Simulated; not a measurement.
# LiC: the cell at several levels of theory

An exercise on one series of results from a longer session: the logs are not shown, and one member is left open.

The runs shown are made with an electronic-structure code. PAW datasets, plane waves, zero pressure. Computed at 0 K without zero-point motion; spin polarisation is off.

### The cell

Space group Immm (No. 71), orthorhombic; conventional cell a = 3.592 Å, b = 4.802 Å, c = 5.331 Å, 11.49 Å³ an atom. Around Li lie 6 C at 2.19–2.36 Å; around C lie 1 C at 1.25 Å.

The structure in full:

```
CELL_PARAMETERS angstrom
-1.79576 2.40099 2.66538
1.79576 -2.40099 2.66538
1.79576 2.40099 -2.66538
ATOMIC_POSITIONS crystal
Li 0.73931 0.23931 0.50000
Li 0.26069 0.76069 0.50000
C 0.86974 0.00000 0.86974
C 0.13026 0.00000 0.13026
```

Set-up of the first run:

input.yaml reads:

```yaml
crystal:
  lattice:
    - [-1.7957648887, 2.4009908854, 2.6653780555]
    - [1.7957648887, -2.4009908854, 2.6653780555]
    - [1.7957648887, 2.4009908854, -2.6653780555]
  atoms:
    - { symbol: Li, position: [0.73930556, 0.23930556, 0.5] }
    - { symbol: Li, position: [0.26069444, 0.76069444, 0.5] }
    - { symbol: C, position: [0.86974406, 0.0, 0.86974406] }
    - { symbol: C, position: [0.13025594, 0.0, 0.13025594] }
kpoints:
  mp_grid: { grid: [8, 8, 8] }
hamiltonian:
  xc: pbe
scf:
  occupations: { method: fermi_dirac, width: 0.02 }
relax:
  f_tol: 0.005
  cell: {}
```

The run is started by

```console
$ dft run input.yaml --threads 2 --pin off --max-ram 2211MiB --backend cpu --events-out ev --progress --plain --runs-dir out
```

Steps of the session up to this table: PBE: cell and atoms; Relaxing with r2SCAN; PBEsol: cell and atoms; Relaxing with LDA; Relaxing with HSE06.

One table of the session follows, with a row left open; its other results are not shown here.

It belongs to the step «The cells side by side». 

| level | a (Å) | b (Å) | c (Å) | volume (Å³/atom) |
| --- | --- | --- | --- | --- |
| PBE | 3.628 | 4.830 | 5.369 | 11.762 |
| r2SCAN | ? | ? | ? | ? |
| PBEsol | 3.573 | 4.805 | 5.305 | 11.384 |
| LDA | 3.502 | 4.741 | 5.192 | 10.776 |
| HSE06 | 3.612 | 4.807 | 5.344 | 11.596 |

**Question.** Estimate the row for r2SCAN.

The run gave: a (Å): 3.611; b (Å): 4.822; c (Å): 5.358; volume (Å³/atom): 11.661. In the column «a (Å)» it lies between PBEsol (3.573) and HSE06 (3.612).

In words: From the start to the first minimum the volume moved by +2.3 %. LDA gives the smallest cell and PBE the largest; they differ by 9.1 % in volume, a mean of 3.0 % in length. The meshes differ: PBE 8×8×8, r2SCAN 8×8×8, PBEsol 8×8×8, LDA 8×8×8, HSE06 6×6×6.

Wall times with 4 atoms in the input: PBEsol relaxation, 15 s; PBE relaxation, 15 s; LDA relaxation, 19 s; r2SCAN relaxation, 27 s; HSE06 relaxation, 2.7 min. They ran on 2 threads of Arm Neoverse N1. Each time covers all that its run computed. The hosts were shared with other jobs. The program was a development build.
